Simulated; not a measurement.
CuF₂

The computed numbers are results of r²SCAN, scalar-relativistic (collinear spin) in a plane-wave PAW code at 500 eV, 10×6×6 k-mesh, Gaussian smearing of 0.05 eV. The datasets are the program's generated set soft_2.

```cif
data_structure
_symmetry_space_group_name_H-M 'P 1'
_symmetry_Int_Tables_number 1
_cell_length_a 3.3438
_cell_length_b 4.5234
_cell_length_c 5.3015
_cell_angle_alpha 90.000
_cell_angle_beta 120.858
_cell_angle_gamma 90.000
_cell_volume 68.84
loop_
_atom_site_label
_atom_site_type_symbol
_atom_site_fract_x
_atom_site_fract_y
_atom_site_fract_z
_atom_site_occupancy
Cu1 Cu 0.00000 0.00000 0.00000 1
Cu2 Cu 0.00000 0.50000 0.50000 1
F1 F 0.24738 0.30121 0.29051 1
F2 F 0.75262 0.80121 0.20949 1
F3 F 0.75262 0.69879 0.70949 1
F4 F 0.24738 0.19879 0.79051 1
```

The chain of runs began from a cell as deposited in COD, expanded in volume.

Magnetic state: antiferromagnetic, site spin moments Cu 0.74, -0.74 μB.

At this volume the pressure is 0.12 GPa; it isn't quite the equilibrium of this level of theory.

Path: Γ–Z–D–B–Γ–A–E–Z–C2–Y2–Γ, with Γ = (0.000, 0.000, 0.000), Z = (0.000, 0.500, 0.000), D = (0.000, 0.500, 0.500), B = (0.000, 0.000, 0.500), A = (-0.500, 0.000, 0.500), E = (-0.500, 0.500, 0.500), C2 = (-0.500, 0.500, 0.000), Y2 = (-0.500, 0.000, 0.000) in reciprocal vectors of the calculation's cell.

Q: Is it a metal or an insulator, and if it has a gap, where are the band edges on this path?

A: An insulator with a gap of 1.28 eV on the path, the valence band topping at Γ and the conduction band bottoming at A; the smallest direct gap is 1.47 eV.

Bands as a text map, energy in eV from the Fermi level (dashes), each leg drawn with the same width, + spin up, o spin down, # both:
```
  2.86 |                                                      
  2.57 |                                                      
  2.29 |                                                      
  2.00 |                                                      
  1.71 |                                                      
  1.43 |                                                      
  1.14 |####              ######        ##            ########
  0.86 |    #####    #####      ##   ###  ############        
  0.57 |         ####             ###                         
  0.29 |                                                      
  0.00 |------------------------------------------------------
 -0.29 |                                                      
 -0.57 |###                ####         #                   ##
 -0.86 |   ################    ##    ### #########   #######  
 -1.14 |###      #####     ####  ####             ###       ##
 -1.43 |   ######     #####    ##         ######          ##  
 -1.71 |######################################################
 -2.00 |   #####  ###  ####     ############################  
 -2.29 |##########   ###################################### ##
 -2.57 |######################################################
 -2.86 |####     #####    #######      ####          ##     ##
 -3.14 |##                  ###                        #######
 -3.43 |####              ######                  ##       ###
 -3.71 |########       ##########          ################ ##
 -4.00 |##      #    ##    ################           ########
 -4.29 |  #      #####    ##   ###                ####        
 -4.57 |   ##  ########  ##      #    ######   ###  ##     #  
 -4.86 |##  ####  ###  ### ###### ####      ###  ######### ###
        Γ    Z     D    B    Γ     A    E    Z     C    Y    Γ
```

Within 0.6 eV of the edges the projected states are 77 % Cu 3d at the top of the valence band and 75 % Cu 3d at the bottom of the conduction band. Both edges belong to the same 3d shell, so the gap lies inside that shell, split by exchange and the crystal field.

Kohn–Sham gaps of semilocal functionals lie under measured ones, often by a third or more. The run wasn't fully tested for a lower electronic state. Site moments are of spin, integrated over atomic spheres.

Timing: the run behind this (6 atoms in its input, 2 SCF iterations) took 1.9 min of wall time on 4 threads of Arm Neoverse V2, with a peak memory of 2.4 GiB. Command: `dft run input.yaml --threads 4 --pin off --max-ram 7168MiB --backend cpu --events-out ev --progress --plain --runs-dir out`. The host was shared, and the program was a development build.
